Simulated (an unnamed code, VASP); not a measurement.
Ta2C: VASP beside the unnamed code

```
Ta C
1.0
     3.12700    0.02787    0.02452
    -1.53937    2.64714   -0.01139
     0.03905    0.00160    4.98405
Ta C
2 1
Direct
  0.31810 0.65334 0.25284
  0.64589 0.29610 0.73947
  0.00368 0.99167 0.99727
```

Change from the starting cell: kmesh displaced: [6, 6, 4] Gamma-centred.

Alike in both runs: task single point; functional PBE; k mesh 6 × 6 × 4; occupations gaussian, width 0.1 eV; no spin polarisation.

|  | VASP | unnamed code |
| --- | --- | --- |
| version | VASP 6.6.1 | unnamed code |
| potentials or method | VASP PAW PBE potentials, release 64 (Ta_pv, C) | scalar-relativistic, plane waves, PAW |
| plane-wave cutoff (eV) | 520 | 420 |
| valence electrons in the cell | 26 | 30 |

The unnamed code gave:

| Item | Value |
| --- | --- |
| gap on the k mesh at the Fermi level (eV) | none |
| pressure (GPa) | 1.8 |
| largest component of the traceless stress (GPa) | 4.12 |
| rms of the force components (eV/Å) | 0.478 |

Q: Which values does VASP return?

A: gap on the k mesh at the Fermi level (eV): none; pressure (GPa): 2.1; largest component of the traceless stress (GPa): 4.12; rms of the force components (eV/Å): 0.474.

Atom by atom the forces differ by 0.018 eV/Å (rms over components). A gap of «none» marks a metal or a gap that the smearing closes. With one functional, cell and mesh, what is left measures potentials, basis and numerics. The two sets of potentials don't hold the same shells in valence.

Caveats: the k mesh is coarse (spacing up to 0.39 Å⁻¹), so the values aren't converged; forces of over 1 eV/Å show positions far from the minimum, so gaps and moduli don't describe the material at rest. Spin-orbit coupling is left out, which matters for the levels of Ta.
